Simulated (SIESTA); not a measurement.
**InHg in SIESTA: the effect of pseudo set**

InHg, a slab with vacuum:

```
In Hg
1.0
     3.57200    0.00000    0.00000
    -1.78600    3.09345    0.00000
     0.00000    0.00000   25.97332
In Hg
3 3
Cartesian
  0.0000 2.0623 7.5000
  0.0000 0.0000 11.8893
  1.7860 1.0311 16.2787
  1.7860 1.0311 9.6947
  0.0000 2.0623 14.0840
  0.0000 0.0000 18.4733
```

Alike in all runs:

| Property | Result |
| --- | --- |
| Program | SIESTA 5.4.2 |
| Task | single point |
| Functional | PBE |
| Basis | DZP (energy shift 0.003 Ry; two zetas on semicore shells) |
| Grid cutoff | 800 Ry |
| Energy shift | 0.003 Ry |
| k mesh | 9 × 9 × 1 |
| Occupations | fermi-dirac, width 0.05 eV |
| Spin | no spin polarisation |

```tsv
pseudo set	largest force (eV/Å)
PseudoDojo 0.4 standard	0.44
PseudoDojo 0.4 stringent	0.41
PseudoDojo 0.5 standard	0.44
SG15 1.2	?
SPMS 1.0	0.44
unnamed-code NC	0.45
```

Task: What does the run with pseudo set SG15 1.2 give?

Result: Largest force 0.49 eV/Å.

The runs don't all hold the same shells in valence.

Cost: 6 timed runs behind this (PBE single point; inputs of 6 atoms) took 3.1 to 3.6 min of wall time each (median 3.5 min), on one thread of Arm Neoverse V1. Launch command of the longest: `siesta < InHg.fdf > InHg.out 2>&1`. The hosts were shared with other jobs.
